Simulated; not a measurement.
Working through a dry run that shows the plan of VO2, space group C2/m

Computed with an electronic-structure code through its Python package.

Interactive session:
```pycon
>>> import warnings
>>> import dft as az
>>> warnings.simplefilter('ignore', az.DeckWarning)
>>> structure = (
...     az.Lattice.of((6.015, -1.8465, 0.0), (6.015, 1.8465, 0.0), (-1.78036, 0.0, 6.168202))
...     .atom('V', (0.805, 0.805, 0.725))
...     .atom('V', (0.195, 0.195, 0.275))
...     .atom('V', (0.902, 0.902, 0.3))
...     .atom('V', (0.098, 0.098, 0.7))
...     .atom('O', (0.642, 0.642, 0.729))
...     .atom('O', (0.358, 0.358, 0.271))
...     .atom('O', (0.863, 0.863, 0.991))
...     .atom('O', (0.137, 0.137, 0.009))
...     .atom('O', (0.934, 0.934, 0.595))
...     .atom('O', (0.066, 0.066, 0.405))
...     .atom('O', (0.738, 0.738, 0.373))
...     .atom('O', (0.262, 0.262, 0.627))
...     .moments(V=2.0)
... )
>>> [site.symbol for site in structure.resolved().sites]
['V', 'V', 'V', 'V', 'O', 'O', 'O', 'O', 'O', 'O', 'O', 'O']
>>> base = (
...     structure.calculation()
...     .spin('collinear')
...     .kpoints(mesh=(7, 7, 4))
...     .occupations('Fermi-Dirac', width=0.1)
...     .hubbard('V', 'd', u_eff=4.0)
...     .functional(az.Functional.PBESOL)
...     .scf(tolerance=1e-08)
... )
>>> session = base.session()
>>> print('features:', ', '.join(session.active_features))
features: AnyPaw, Paw, PbeFamilyXc, Hubbard, HubbardAllElectronProjectors, FractionalOccupations, CollinearSpin
>>> print('SCF threshold (eV):', session.dr2_threshold)
SCF threshold (eV): 1e-08
>>> planned = session.plan(dry_run=True)
>>> told = planned.describe()
>>> for name in ('ecut_ev', 'ecutrho_ev', 'n_bands', 'nominal_top_band', 'n_pw_range', 'fft_dense', 'fft_smooth', 'n_sym_ops', 'cell_volume_ang3'):
...     print(f'{name:18s} {told[name]}')
...
ecut_ev            420.0
ecutrho_ev         1680.0
n_bands            66
nominal_top_band   50
n_pw_range         [2650, 2694]
fft_dense          [45, 45, 45]
fft_smooth         [45, 45, 45]
n_sym_ops          4
cell_volume_ang3   137.01670746578998
>>> for notice in planned.prep()['deck_notices']:
...     print('resolved:', notice['kind'])
...
resolved: cutoff_auto_derived
resolved: cutoff_auto_derived
resolved: fft_grid_basis_resolved
resolved: projection_atom
resolved: projection_atom
resolved: n_bands_auto_derived
resolved: mixing_algorithm_auto_resolved
resolved: check_enabled
```

Time and hardware: the run behind this (12 atoms in its input) took 0.8 s (wall time) on one thread of Arm Neoverse V1. The host was shared, so the time is rough. The program was a development build.
